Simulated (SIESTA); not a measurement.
# SrFeO3 under changes of volume

One of the cells (11.226 Å³/atom); the others are scaled copies at fixed shape and fractional positions:

```xyz
5
Lattice="3.8288 0.0000 0.0000 0.0000 3.8288 0.0000 0.0000 0.0000 3.8288" Properties=species:S:1:pos:R:3 pbc="T T T"
Sr    0.0000    0.0000    0.0000
Fe    1.9144    1.9144    1.9144
O     1.9144    1.9144    0.0000
O     1.9144    0.0000    1.9144
O     0.0000    1.9144    1.9144
```

The cell is a database's computed one.

| Quantity | Value |
| --- | --- |
| Program | SIESTA 5.4.2 |
| Functional | PBEsol |
| Potentials or basis | PseudoDojo 0.4 standard (PBEsol files) |
| Basis | DZP (energy shift 0.003 Ry; two zetas on semicore shells; d shell added on Sr) |
| Grid cutoff | 800 Ry |
| Energy shift | 0.003 Ry |
| k mesh | 5 × 5 × 5 |
| Occupations | fermi-dirac, width 0.05 eV |
| Spin | collinear spin, ferromagnetic start |
| Starting moments | [0.0, 3.0, 0.0, 0.0, 0.0] μB |

| volume (Å³/atom) | energy over the lowest point (meV/atom) | pressure (GPa) | moment (μB per cell) |
| --- | --- | --- | --- |
| 10.552 | 5.30 | 6.0 | 3.09 |
| 10.777 | 0.00 | 1.8 | 3.09 |
| 11.001 | ? | ? | ? |
| 11.226 | 5.61 | -4.9 | 3.17 |
| 11.450 | 13.96 | -6.5 | 3.50 |
| 11.675 | 23.49 | -8.4 | 3.69 |
| 11.899 | 36.49 | -10.7 | 3.74 |

What does the run at 11.001 Å³/atom give?

Energy over the lowest point 0.32 meV/atom; pressure -1.9 GPa; moment 3.11 μB per cell.

Worked out: A Birch-Murnaghan fit of order 3 (a polynomial in V^(-2/3)) to the other rows has its minimum at 10.86 Å³/atom with B0 = V·E''(V) = 172 GPa (rough, since the energies scatter). It gives 0.71 meV/atom at 11.001 Å³/atom, against the run's 0.32, and -dE/dV = -2.0 GPa, against -1.9. The moment follows no smooth curve through the other rows.

Energies are extrapolated to zero smearing.

Caveats: short orbitals over semicore shells can move pressures by several GPa; the basis of atomic orbitals isn't converged, which shifts pressures, moduli and gaps; a cell with one magnetic atom can't hold antiferromagnetic order, which such compounds often take.

Time and hardware: 7 timed runs behind this (PBEsol single point; inputs of 5 atoms) took 3.6 to 5.8 min of wall time each (median 4.2 min), on one thread of Intel Xeon Platinum 8488C (Sapphire Rapids). Launch command of the longest: `siesta < SrFeO3.fdf > SrFeO3.out 2>&1`. The hosts were shared with other jobs, which can slow a run.
